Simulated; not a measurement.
Al2ZnS4: do the settings matter for the field gradients?

Cell: a COD entry, atoms as given.

```
Al Zn S
1.0
     0.00000    5.00250    5.00250
     5.00250    0.00000    5.00250
     5.00250    5.00250    0.00000
Al Zn S
4 2 8
Direct
  0.62500 0.62500 0.62500
  0.12500 0.62500 0.62500
  0.62500 0.62500 0.12500
  0.62500 0.12500 0.62500
  0.00000 0.00000 0.00000
  0.25000 0.25000 0.25000
  0.86000 0.86000 0.86000
  0.83000 0.39000 0.39000
  0.86000 0.86000 0.42000
  0.39000 0.83000 0.39000
  0.42000 0.86000 0.86000
  0.39000 0.39000 0.39000
  0.86000 0.42000 0.86000
  0.39000 0.39000 0.83000
```

Sites (sets of like atoms) are named by element and the number of their first atom in this list.

Reference run. Level of theory: DFT, PBE, plane waves and PAW, scalar-relativistic, 420 eV cutoff, Γ-centred 5×5×5 k-points, Fermi–Dirac smearing 0.02 eV.

Question: The input is changed as follows: `basis.ecutwfc`: not typed → 58.8 Ry; `basis.xc_grid`: not typed → 1; `scf.occupations.width`: 0.02 → not typed; `scf.occupations.method`: fermi_dirac → tetrahedron. What happens to V_zz (10²¹ V/m²) and η?

Answer: 

```json
{"site": "Al", "atom": "1", "V_zz reference": "-0.47", "η reference": "0.00", "V_zz changed": "-0.47", "η changed": "0.00"}
{"site": "S", "atom": "7", "V_zz reference": "2.67", "η reference": "0.00", "V_zz changed": "2.67", "η changed": "0.00"}
```

All printed values agree. Sites without a gradient aren't listed. The gap of 2.2 eV is far wider than the smearing, so the levels stay full or empty whatever the smearing's form; with a small gap this would fail. SCF iterations: 7 and 6. New warnings: band table not solved further, tetrahedron derivatives may miss energy slope.

On the reference run: At this cell the principal stresses reach 5 GPa in size with PBE, which can matter for small gradients. The largest force is 1.8 eV/Å, so the atoms aren't at the calculated equilibrium and relaxing them would move these values.

Of two timed runs behind this (inputs of 14 atoms), the shorter took 15 s of wall time and the longer 32 s, on one thread of Arm Neoverse V1. Launch command: `dft run input.yaml --threads 1 --pin off --max-ram 2560MiB --backend cpu --events-out ev --progress --plain --runs-dir out`. The hosts were shared with other jobs. The program was a development build.
